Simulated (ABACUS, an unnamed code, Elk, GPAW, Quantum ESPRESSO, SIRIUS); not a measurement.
InP: bulk modulus by level of theory

Space group F-43m (No. 216). a = 5.861 Å, b = 5.861 Å, c = 5.861 Å, α = 90.00°, β = 90.00°, γ = 90.00°
```csv
atom,site,symmetry,x,y,z
In,4a,-43m,0.0000,0.0000,0.0000
P,4c,-43m,0.2500,0.2500,0.2500
```

```tsv
rung	level	program and potentials	cutoff (eV)	k mesh	smearing	spin	core time	chip	bulk modulus (GPa)	miss	notes
GGA	PBEsol	GPAW, PAW data sets generated for this functional	600	6 × 6 × 6	fermi-dirac 0.05	off	-	Intel Xeon 6975P-C Granite Rapids	67.6	-4.8 %	-
GGA + dispersion	PBEsol+D3(zero damping)	GPAW, PAW data sets generated for this functional	600	6 × 6 × 6	fermi-dirac 0.05	off	-	AMD EPYC 7B13 Zen 3	69.8	-1.7 %	-
GGA + dispersion	revPBE+D3(zero damping)	GPAW, the program's PAW data sets (release 1.2.1) made for this functional	600	6 × 6 × 6	fermi-dirac 0.05	off	-	Arm Neoverse V2	61.8	-13.0 %	-
non-local van der Waals functional	optB88-vdW	GPAW, GPAW PAW data sets (gpaw-data 1.2.1)	600	6 × 6 × 6	fermi-dirac 0.05	off	-	Arm Neoverse V2	60.6	-14.6 %	potentials made for PBE
LDA	LDA	GPAW, the program's PAW data sets (release 1.2.1) made for this functional	600	6 × 6 × 6	fermi-dirac 0.05	off	-	Arm Neoverse V1	72.0	+1.4 %	-
GGA	PBE	unnamed code, all-electron LAPW, scalar-relativistic	-	8 × 8 × 8	fermi-dirac 0.05	off	79 s	Arm Neoverse V2	59.6	-16.1 %	-
GGA	PBEsol	Quantum ESPRESSO, PseudoDojo 0.4.1 SR PBEsol standard	952	8 × 8 × 8	fermi-dirac 0.05	off	-	Intel Xeon Platinum 8488C Sapphire Rapids	66.5	-6.3 %	-
GGA	PBE	Quantum ESPRESSO, PseudoDojo 0.5 SR PBE standard	952	8 × 8 × 8	fermi-dirac 0.05	off	-	Intel Xeon 6975P-C Granite Rapids	59.6	-16.1 %	-
GGA	PBE	ABACUS, PseudoDojo NC SR 0.4.1 PBE standard, plane waves	966	8 × 8 × 8	fermi-dirac 0.05	off	-	Intel Xeon Platinum 8488C Sapphire Rapids	59.6	-16.1 %	-
GGA	N12	Quantum ESPRESSO, PseudoDojo 0.4.1 SR PBE standard	952	8 × 8 × 8	fermi-dirac 0.05	off	-	Arm Neoverse V1	65.4	-7.9 %	potentials made for PBE
GGA	WC	SIRIUS, all-electron FP-LAPW, apw+lo standard	-	8 × 8 × 8	fermi-dirac 0.05	off	-	Arm Neoverse V1	67.3	-5.2 %	-
GGA	AM05	Quantum ESPRESSO, PseudoDojo 0.4 FR PBE standard	952	8 × 8 × 8	fermi-dirac 0.05	SOC, no magnetisation	-	Intel Xeon	64.2	-9.6 %	potentials made for PBE
GGA + dispersion	PBE+D3(zero damping)	Elk, all-electron APW+lo, large basis	-	6 × 6 × 6	fermi-dirac 0.05	off	-	Arm Neoverse N1	(a)	?	-
GGA	PBEsol	Elk, all-electron APW+lo, large basis	-	8 × 8 × 8	fermi-dirac 0.05	off	-	Arm Neoverse V1	(b)	?	-
```

Times are single runs on shared hosts, so they are rough; meshes, cutoffs and the tasks' sizes weigh on the time. Task: equation of state. Smearing widths are in eV. The cell comes from a database and isn't always the measured one. Meshes differ between rows, which moves values too. Meshes are those of the run's cell of 2 atoms unless a note names another. Misses use the values as printed. Runs on faulty files, with rough fits or with known faults for this quantity aren't shown.

Measured: 71 GPa (a printed reference work). The runs are for a static lattice.

Task: Estimate the values left out from the other rows.

Result: (a) 62.4 GPa, miss -12.1 %; (b) 66.7 GPa, miss -6.1 %.

Quantum ESPRESSO was version 7.5.
